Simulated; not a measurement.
# Si: Fe on a Si site

Level of theory: DFT PBEsol, scalar-relativistic, plane waves, PAW. Run with 420 eV cutoff, 3×3×3 k-mesh, Gaussian smearing of 0.02 eV, collinear spin.

Host crystal, relaxed:

```
Si
1.0
     0.00000    2.71692    2.71692
     2.71692    0.00000    2.71692
     2.71692    2.71692    0.00000
Si
2
Direct
  0.25000 0.25000 0.25000
  0.00000 0.00000 0.00000
```

Supercell of 32 atoms, rows in host cell vectors: 3 -1 -1; -1 3 -1; -1 -1 3. Atoms relax at the host's cell, keeping the symmetry that the supercell leaves at the site. The cell is small, so energies carry finite-size errors of tenths of an eV. The host's Kohn–Sham gap is 0.46 eV. Atoms are taken from and returned to the elements' standard states. Charged cells are corrected for image charges with the computed static dielectric tensor (mean 13.3) and aligned with the host's potential at far atoms (alignment terms reach 0.13 eV; the program doubts the alignment in some charges, where it is up to 0.13 eV). No band-filling term is added, and the Fermi level counts from the host's valence band top.

Starting moments were lost in some runs.

Defect: Fe on a Si site set at (0.250, 0.250, 0.250) of the host cell. Before relaxation its nearest neighbours are 4 Si at 2.35 Å.

| charge | E_f at the valence band top (eV) | over the neutral state (eV) | moment (μB) | largest move (Å) | atoms near the site |
| --- | --- | --- | --- | --- | --- |
| +1 | 2.27 | 0.28 | 0.00 | 0.12 | 4 Si at 2.24 Å |
| 0 | 1.99 | 0.00 | 0.00 | 0.12 | 4 Si at 2.24 Å |
| -1 | 2.55 | 0.56 | 1.00 | 0.13 | 4 Si at 2.22 Å |

Among the charges computed the stable one is 0 at the valence band top and stays so across the gap. In charge +1, -1 the extra carrier would gain by moving to a band edge of the host, so it isn't bound in the gap. In charge +1, -1 the cell has partly filled bands: a level of the defect may be part filled, the carrier may sit in the host's bands, or levels may cross between the k points, so transitions that involve it are doubtful.

Timing: 6 of the runs behind this took 0.85 s to 1.8 min of wall time each (median 36 s), on 1 to 4 threads of Arm Neoverse V2 (where recorded). Among them: PBEsol single point, 5.3 s on 4 threads; PBEsol relaxation (3 runs), 66 s to 1.8 min each on 4 threads. Launch command of the longest: `dft run input.yaml --threads 4 --pin off --max-ram 6144MiB --backend cpu --events-out ev --progress --plain --runs-dir out`. This isn't a like-for-like benchmark. Some machines were shared with other jobs. The program was a development build.
